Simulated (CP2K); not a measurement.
MgO2 in CP2K: the effect of functional

Crystal: MgO2.

```
Mg O
1.0
     4.82861    0.00000    0.00000
     0.00000    4.82861    0.00000
     0.00000    0.00000    4.82861
Mg O
4 8
Cartesian
  0.0000 0.0000 0.0000
  2.4143 0.0000 2.4143
  2.4143 2.4143 0.0000
  0.0000 2.4143 2.4143
  2.8461 4.3968 0.4318
  4.3968 0.4318 2.8461
  0.4318 2.8461 4.3968
  1.9825 1.9825 1.9825
  2.8461 2.8461 2.8461
  4.3968 1.9825 0.4318
  0.4318 4.3968 1.9825
  1.9825 0.4318 4.3968
```

The cell is a database's computed one.

Alike in all runs:

* Program: CP2K 2026.2
* Task: single point
* Potentials or basis: POTENTIAL_UZH Mg GTH-PBE-q10, O GTH-PBE-q6; DZVP-MOLOPT-PBE-GTH basis
* Density cutoff: 19048 eV
* k mesh: 4 × 4 × 4
* Occupations: fermi-dirac, width 0.05 eV
* Spin: no spin polarisation

```csv
functional,gap on the mesh (eV),pressure (GPa)
LDA,?,?
PBEsol,3.76,5.1
revPBE,3.97,12.7
PW91,3.94,9.1
vdW-DF2,4.17,13.8
r2SCAN,4.48,3.9
```

Task: What does the run with functional LDA give?

Result: gap on the mesh 3.66 eV; pressure 0.6 GPa.

Caveats: the potentials were made for another functional, which shifts forces and pressure; the basis of atomic orbitals isn't converged, which shifts pressures, moduli and gaps.

A k mesh can miss the band edges.

Runs at the PBE level aren't shown here.

Wall-clock times with 12 atoms in the input: LDA single point, 41 s; PBEsol single point, 46 s; revPBE single point, 53 s; PW91 single point, 70 s; vdW-DF2 single point, 77 s; r2SCAN single point, 8.6 min. They ran on one thread of Arm Neoverse V2. The times give a sense of scale, and aren't a controlled comparison. The hosts were shared, so the times are rough.
